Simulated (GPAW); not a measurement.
Sb:

```xyz
2
Lattice="2.1542 1.2437 3.7580 -2.1542 1.2437 3.7580 0.0000 -2.4875 3.7580" Properties=species:S:1:pos:R:3 pbc="T T T"
Sb    0.0000    0.0000    8.6416
Sb    0.0000    0.0000    2.6324
```

```yaml
Program: GPAW 26.7.0
Task: relaxation of cell and atoms
Functional: PBEsol
Dispersion: D4
Potentials_or_basis: PAW data sets generated in the run's folder for this functional
Cutoff: 600 eV
Basis: pw
k_mesh: 6 × 6 × 6
Occupations: fermi-dirac, width 0.05 eV
Spin: no spin polarisation
```

At the start: pressure -1.7 GPa; volume 30.21 Å³/atom.

**Question.** Where does the relaxation end?

**Answer.** Over 10 steps the energy falls by 7.4 meV/atom and the volume is 28.96 Å³/atom (-4.1 %); space group R-3m (No. 166, to 0.05 Å).

Step by step:
| step | energy change (eV) | largest force (eV/Å) | pressure (GPa) | volume (Å³) |
| --- | --- | --- | --- | --- |
| 1 | 0.0000 | 0.0034 | -1.69 | 60.41 |
| 2 | -0.0038 | 0.0330 | -1.32 | 60.00 |
| 3 | -0.0100 | 0.1501 | 0.05 | 58.52 |
| 4 | -0.0107 | 0.1377 | 0.09 | 58.41 |
| 5 | -0.0140 | 0.0031 | 0.13 | 57.80 |
| 6 | -0.0141 | 0.0145 | 0.03 | 57.87 |
| 7 | -0.0142 | 0.0244 | -0.07 | 57.94 |
| 8 | -0.0145 | 0.0288 | -0.14 | 57.98 |
| 9 | -0.0147 | 0.0199 | -0.12 | 57.97 |
| 10 | -0.0148 | 0.0064 | -0.05 | 57.91 |

Final structure:
```
Sb
1.0
     2.13932    1.23514    3.65275
    -2.13932    1.23514    3.65275
     0.00000   -2.47027    3.65275
Sb
2
Direct
  0.76436 0.76436 0.76436
  0.23564 0.23564 0.23564
```

Caveat: the real-space grid changes only in steps as the cell moves; pairwise dispersion overbinds metals, which lowers pressure and volume.

Time and hardware: the PBEsol+D4 cell relaxation behind this (2 atoms in its input) needed 4.4 min (wall time) on one thread of Arm Neoverse V1. The host was shared with other jobs.
